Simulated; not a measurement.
# Relaxation: TaCuN₂

input.yaml:

```yaml
crystal:
  lattice:
    - [3.151937, 0.0, 0.0]
    - [-1.575968, 2.729662, 0.0]
    - [0.0, -1.819771, 5.842209]
  atoms:
    - { symbol: Ta, position: [0.5, 0.0, 0.5] }
    - { symbol: Cu, position: [0.0, 0.0, 0.0] }
    - { symbol: "N", position: [0.119, 0.238, 0.357] }
    - { symbol: "N", position: [0.881, 0.762, 0.643] }
  symmetry: { detect: false, tolerance: 0.0003 }
kpoints:
  mp_grid: { grid: [7, 7, 7], shift: [0, 0, 0] }
magnetization:
  noncollinear: true
  spin_orbit: true
scf:
  occupations: { method: fermi_dirac }
  lower_state_search: "off"
hamiltonian:
  pseudopotentials: { kind: paw_fr }
  xc: pbe
basis:
  ecutwfc: 420
  fft_grid_basis: typed
relax:
  max_steps: 60
output:
  forces: true
  stress: true
  eigenvalues: true
  bader: true
  populations: true
  elf: true
  write_potential: true
  volumetric_format: npy
  dos:
    e_range: [-12, 8]
    de: 0.05
    projected: { site_lists: { Cu: [Cu], "N": ["N"], Ta: [Ta] } }
    method: { smearing: { sigma: 0.1, scheme: gaussian } }
checkpoint:
  read: saved_state
```

Launch command:

```bash
dft run input.yaml --threads 2 --pin off --max-ram 3584MiB --backend cpu --events-out ev --progress --plain --runs-dir out
```

Origin of the cell: a database entry, scaled a little.

The smearing width isn't typed, so it takes its default of 0.1 eV.

The saved state is a converged single point of the same cell.

The program first moved the atoms by about 0.01 Å at random, to leave a saddle point that the symmetry would hold.

Steps:

```tsv
step	ΔF (meV/atom)	max force component (eV/Å)	SCF iterations	step was
1	0.0	6.205	7	accepted
2	-343.3	1.285	8	accepted
3	-356.7	0.034	7	accepted
4	-356.7	0.034	3	accepted
5	-356.7	0.016	5	accepted
6	-356.7	0.001	7	accepted
```

The starting structure.

Space group R-3m (No. 166); the run's cell has a = 3.152 Å, b = 3.152 Å, c = 6.119 Å, α = 104.92°, β = 90.00°, γ = 120.00°. Shortest distances: N–Ta 2.00 Å, Cu–N 2.09 Å, N–N 2.47 Å, Ta–Ta 3.15 Å, Cu–Cu 3.15 Å, Cu–Ta 3.44 Å.

The relaxed structure.

Space group R-3m (No. 166); the run's cell has a = 3.152 Å, b = 3.152 Å, c = 6.119 Å, α = 104.92°, β = 90.00°, γ = 120.00°. Shortest distances: Cu–N 1.86 Å, N–Ta 2.11 Å, N–N 2.80 Å, Ta–Ta 3.15 Å, Cu–Cu 3.15 Å, Cu–Ta 3.44 Å.

```yaml
crystal:
  lattice:
    - [3.15194, 0.00000, 0.00000]
    - [-1.57597, 2.72966, 0.00000]
    - [0.00000, -1.81977, 5.84221]
  atoms:
    - { symbol: Ta, position: [0.50062, 0.00124, 0.50057] }
    - { symbol: Cu, position: [0.00092, 0.00190, 0.00057] }
    - { symbol: N, position: [0.10685, 0.21379, 0.31864] }
    - { symbol: N, position: [0.89481, 0.78969, 0.68249] }
```

```yaml
Free_energy_lowered_by: 356.7 meV/atom
Final_pressure: 0.08 GPa
Relaxation_steps_listed: 6
Formation_energy_elements_under_the_same_functional_gases_as_molecules_uncorrected: -0.523 eV/atom
```

Caveats: the SCF threshold is looser than advised for a stress; the database entry stands far from equilibrium and may be faulty; the displaced walk ended near the symmetry of the start; the program displaced the start to leave a saddle point.

Time: 17 min on 2 threads of Arm Neoverse V1, on a shared host, peak memory 1.6 GiB, from a saved density.
